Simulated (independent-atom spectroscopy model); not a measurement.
## Electron backscattering and penetration of KSnSb

Material: KSnSb, density 4.311 g/cm³ (from a cell in the Crystallography Open Database). Simulated by single-scattering Monte Carlo in a thick homogeneous target (6000 tracks per energy, so values carry statistical noise): Dirac partial-wave elastic cross sections of free atoms and continuous slowing down by the Joy-Luo formula, without straggling or secondary electrons. Tracks are followed down to 3 % of the beam energy or 100 eV, whichever is larger.

Input settings:

```yaml
task: "sem"
elements: ["K", "Sn", "Sb"]
counts: [1, 1, 1]
density: 4.311   # g/cm^3
beam_energy: [3, 20, 50]   # keV
tilt: 60   # deg
```

Beam tilt 60° from the normal.

```tsv
beam (keV)	backscatter coefficient	mean exit energy / beam energy	depth holding 99 % of tracks (nm)	median deposition depth (nm)	radius holding 90 % of exits (nm)
3	0.54	0.75	110	25	64
20	0.57	0.81	2000	530	1200
50	0.58	0.82	9000	2400	5300
```

Run: 2.0 s of CPU time on 1 thread of Intel(R) Xeon(R) Processor @ 2.60GHz (shared host), peak memory 0.87 GiB.
